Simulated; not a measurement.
TiFe (Pm-3m), DFT, PBE+U, all-electron PAW with datasets made for the crystal, scalar-relativistic.

Command: `dft run input.yaml --threads 1 --pin off --max-ram 3072MiB --backend cpu --events-out ev --progress --plain --runs-dir out`

```yaml
crystal:
  lattice:
    - [2.976, 0.0, 0.0]
    - [0.0, 2.976, 0.0]
    - [0.0, 0.0, 2.976]
  atoms:
    - { symbol: Ti, position: [0.5, 0.5, 0.5] }
    - { symbol: Fe, position: [0.0, 0.0, 0.0], spin: 3.0 }
magnetization:
  spin_polarized: true
kpoints:
  mp_grid: { grid: [13, 13, 13] }
scf:
  occupations: { method: fermi_dirac, width: 0.05 }
hamiltonian:
  xc: pbe
  pseudopotentials: { kind: all_electron, datasets: crystal }
  hubbard: { sites: [{ species: Fe, l: d, u_eff: 4 }] }
output:
  forces: true
  stress: true
  eigenvalues: true
  hubbard: { sites: [{ species: Ti, l: d }, { species: Fe, l: d }] }
```

Task: How does this run end?

Result: The program refused the input.
```
Error: 2 input errors — fix all and re-run
  2. hamiltonian.pseudopotentials.datasets: crystal with hamiltonian.hubbard without hamiltonian.hubbard.projectors: augmentation-sphere — beside datasets made for the crystal a Hubbard term projects on shells inside the augmentation spheres: set hamiltonian.hubbard.projectors: augmentation-sphere, with a U that was fitted under it, at the same cutoff radius
```

Run time: the run behind this (2 atoms in its input) lasted 0.52 s of wall time on one thread of Arm Neoverse V2, with a peak memory of 0.14 GiB. The host was shared, and the program was a development build.
